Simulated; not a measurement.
ZnPd: what changed settings do

The reference input for the program (plane-wave DFT with PAW):

```yaml
crystal:
  lattice:
    - [2.8910708883, 0.0, 0.0]
    - [0.0, 2.8910708883, 0.0]
    - [0.0, 0.0, 3.34912441]
  atoms:
    - { symbol: Zn, position: [0.5, 0.5, 0.5] }
    - { symbol: Pd, position: [0.0, 0.0, 0.0] }
basis:
  ecutwfc: 420
kpoints:
  mp_grid: { grid: [6, 6, 4] }
hamiltonian:
  xc: pbe
scf:
  occupations: { method: gaussian, width: 0.1 }
output:
  forces: true
  stress: true
  eigenvalues: true
```

Command:

```bash
dft run input.yaml --threads 1 --pin off --max-ram 1331MiB --backend cpu --events-out ev --progress --plain --runs-dir out
```

The run converges in 6 SCF iterations on 30 irreducible k-points: pressure 4.44 GPa, no gap.

Settings here are deliberately varied, not converged. Each trial's input is given as a difference from the reference's; energies are extrapolated to zero smearing where there is one, and pressure is positive in compression. Charged cells sit in a uniform background, and their pressures hang on that convention.

Trial 1:

```diff
 basis:
-  ecutwfc: 420
+  ecutwfc: 340
 scf:
-  occupations: { method: gaussian, width: 0.1 }
+  occupations: { method: gaussian, width: 0.26 }
+relax:
+  adjacent_minimum: "off"
+  f_tol: 0.07
+  max_steps: 30
+  cell: { fix: [shape] }
```

What happens?

The relaxation ends after 9 steps and 58 SCF iterations, 6.96 meV per atom in free energy under its start, at 14.42 Å³/atom: energy 9.27 meV per atom above the reference, pressure 0.00 GPa, no gap. It warns that the cutoff lies under the recommended one, 420 eV for these potentials.

Trial 2:

```diff
 basis:
-  ecutwfc: 420
+  ecutwfc: 19.0
 kpoints:
+  band_path: { path: ["Γ", KK, X], npoints: 5 }
 hamiltonian:
+  dispersion: d4
 scf:
+  mixing: { beta: 0.25, ndim: 3, globalisation: backtrack, q_tf: 0.39 }
+  initial_density: { chi_scale: 0, normalization: atom }
+  max_iter: 60
```

What does the program give?

The program refuses the input:

```text
Error: YAML parse error: error: line 13 column 22: kpoints.band_path.path[1]: unknown high-symmetry label `KK` — for an off-label point use a fractional reciprocal coordinate `[kx, ky, kz]`, each a number such as 0.5 or 1/3
```

Next try, with these keys changed back:

```diff
 kpoints:
-  band_path: { path: ["Γ", KK, X], npoints: 5 }
```

The program refuses the input:

```text
Error: inconsistent input (basis.ecutwfc, kpoints): the smallest per-k basis holds n_pw = 2 plane waves (k-point 2, counted from 0 among those solved) but the deck needs at least 16 band(s) per channel, and no run solves more bands than the smallest per-k basis has plane waves …
```

Next try, with these keys changed back:

```diff
 basis:
-  ecutwfc: 19.0
+  ecutwfc: 420
```

The run converges in 11 SCF iterations on 30 irreducible k-points: pressure -0.15 GPa, no gap.

Trial 3:

```diff
 basis:
-  ecutwfc: 420
+  ecutwfc: "23 Ry"
 hamiltonian:
-  xc: pbe
+  xc: pbesol
 scf:
-  occupations: { method: gaussian, width: 0.1 }
+  occupations: { method: gaussian }
+  max_iter: 80
+  convergence: { dr2_threshold: "1e-10 eV" }
```

What happens?

The run converges in 8 SCF iterations on 30 irreducible k-points: pressure -2.93 GPa, no gap. It warns that the cutoff lies under the recommended one, 420 eV for these potentials.

Trial 4:

```diff
 hamiltonian:
+  hubbard:
+    sites: [{ species: Zn, l: d, u: 6.3, j: 0.88 }]
+    projectors: ortho-atomic
 scf:
-  occupations: { method: gaussian, width: 0.1 }
+  occupations: { method: cold, width: 0.068 }
```

What happens?

The run converges in 9 SCF iterations on 30 irreducible k-points: pressure 4.96 GPa, no gap. It warns that the count of filled bands differs between k-points. Under a U the state reached may not be the lowest.

Trial 5:

```diff
+total_charge: -0.1
```

What does the program give?

The run converges in 7 SCF iterations on 30 irreducible k-points: pressure 5.16 GPa (with the neutralising background of the charged cell), no gap.

Trial 6:

```diff
 basis:
+  ecutrho_ratio: 2
 kpoints:
-  mp_grid: { grid: [6, 6, 4] }
+  mp_grid: { kspacing: 0.5 }
 hamiltonian:
-  xc: pbe
+  xc: lda
 scf:
+  mixing: { ndim: 2 }
+  max_iter: 72
```

What happens?

The run converges in 9 SCF iterations on 18 irreducible k-points: pressure -8.07 GPa, no gap. It warns that the density cutoff lies under the recommended one.

Wall-clock times with 2 atoms in the input, where recorded: PBEsol single point, 2.3 s; LDA single point, 2.6 s; PBE single point (2 runs), 2.4 to 2.8 s each; PBE+U single point, 3.3 s; PBE+D4 single point, 3.4 s; PBE cell relaxation, 19 s. They ran on one thread (processor not recorded). Each time covers all that its run computed. The program was a development build.
